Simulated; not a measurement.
CaBPd3 (distorted cell), a check of forces and pressure against finite differences

Program: the program's Python interface.

The cells in order, each with its output:

In [1]:
```python
import dft as az
import numpy as np
```

In [2]:
```python
VECTORS = np.array([
    [4.27842, 0.0, 0.0],
    [0.0, 4.27842, 0.0],
    [0.0, 0.0, 4.27842],
])
SITES = [
    ("Ca", (0.49787, 0.51236, 0.48658)),
    ("B", (0.01001, 0.01854, 0.98907)),
    ("Pd", (0.49584, 0.00074, 0.99137)),
    ("Pd", (0.98722, 0.52629, 0.99097)),
    ("Pd", (0.00252, 0.99939, 0.49314)),
]
```

In [3]:
```python
def build(cell):
    crystal = az.Crystal(lattice=az.Lattice.of(cell))
    for symbol, position in SITES:
        crystal = crystal.atom(symbol, position)
    return crystal
```

In [4]:
```python
def solve(crystal):
    return (
        crystal.calculation()
        .functional("r2SCAN")
        .occupations("Fermi-Dirac")
        .scf(max_iterations=60)
        .basis(650, xc_grid=2)
        .kpoints(4, 4, 4)
        .scf(tolerance=1e-09)
        .forces()
        .stress()
        .run(threads=1)
    ).report
```

In [5]:
```python
centre = solve(build(VECTORS))
start = build(VECTORS)
print(f"force on atom 2 along z: analytic {centre['forces_ev_ang'][2][2]:.4f} eV/A")
for h in (0.004, 0.016):
    shift = np.eye(3)[2] * h @ np.linalg.inv(VECTORS)
    plus, minus = (solve(start.move(2, to=np.array(SITES[2][1]) + sign * shift))["lagrangian_ev"] for sign in (1, -1))
    print(f"  step {h} A: numerical {-(plus - minus) / (2 * h):.4f} eV/A")
volume = abs(np.linalg.det(VECTORS))
larger, smaller = (solve(build(VECTORS * (1 + sign * 0.005) ** (1 / 3)))["lagrangian_ev"] for sign in (1, -1))
numerical = -(larger - smaller) / (0.01 * volume) * 160.21766
print(f"pressure: analytic {np.trace(centre['stress_gpa']) / 3:.3f}, numerical {numerical:.3f} GPa")
```
```text
DeckWarning: output.stress: scf.convergence.dr2_threshold = 1e-9 eV is looser than the 5e-10 eV advised for a printed stress (1e-10 eV for each atom of the cell: 5). What an SCF threshold leaves in a [...]
force on atom 2 along z: analytic -0.0330 eV/A
  step 0.004 A: numerical -0.0330 eV/A
  step 0.016 A: numerical -0.0330 eV/A
pressure: analytic 0.068, numerical 0.070 GPa
```

Notes:
- The run is spin-unpolarised.
- The mesh is modest for a metal, so energies can be off by several to tens of meV an atom and pressures by half a GPa or more; differences at equal mesh fare better.
- Pressure is positive in compression.
- The cell is a database structure, distorted on purpose.
- Warnings are shown shortened and without file and line.
- The central difference errs as the square of the step, so the shorter step is the fairer test; what remains comes from the finite grid and the SCF threshold.
- Finished in 5.3 min on 1 thread of Arm Neoverse V1, on a shared host, peak memory 0.52 GiB.
